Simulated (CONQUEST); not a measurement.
Crystal: ZnSe (Stilleite).

```xyz
4
Lattice="4.0076 0.0000 0.0000 0.0000 4.0076 0.0000 0.0000 0.0000 5.6676" Properties=species:S:1:pos:R:3 pbc="T T T"
Se    0.0000    2.0038    1.4169
Se    2.0038    0.0000    4.2507
Zn    0.0000    0.0000    0.0000
Zn    2.0038    2.0038    2.8338
```

Base run:

```yaml
Program: CONQUEST 1.3
Functional: PBE
Potentials_or_basis: PseudoDojo NC PBE, DZP, grid cutoff 120 Ha
k_mesh: 7 × 7 × 5
Occupations: fermi-dirac, width 0.05 eV
Spin: no spin polarisation
```

Its results: band gap on the k mesh 1.49 eV; pressure 4.3 GPa.

The run is repeated on the same cell with these changes: potentials or basis from PseudoDojo NC PBE, DZP, grid cutoff 120 Ha to PseudoDojo NC PBE, SZ, grid cutoff 120 Ha. What comes out?

Band gap on the k mesh 0.78 eV; pressure 11.9 GPa.

Caveats: an odd mesh through Γ misses points on the zone boundary, where band edges often lie; the basis of atomic orbitals isn't converged, which shifts pressures, moduli and gaps; the run breaks the cell's symmetry a little; the atomic basis is small (some runs).

Time and hardware: of two timed runs behind this (PBE single point), the shorter took 11 s of wall time and the longer 37 s, on one thread of Intel Xeon 6975P-C (Granite Rapids). Launch command: `Conquest`. The hosts were shared, so the times are rough.
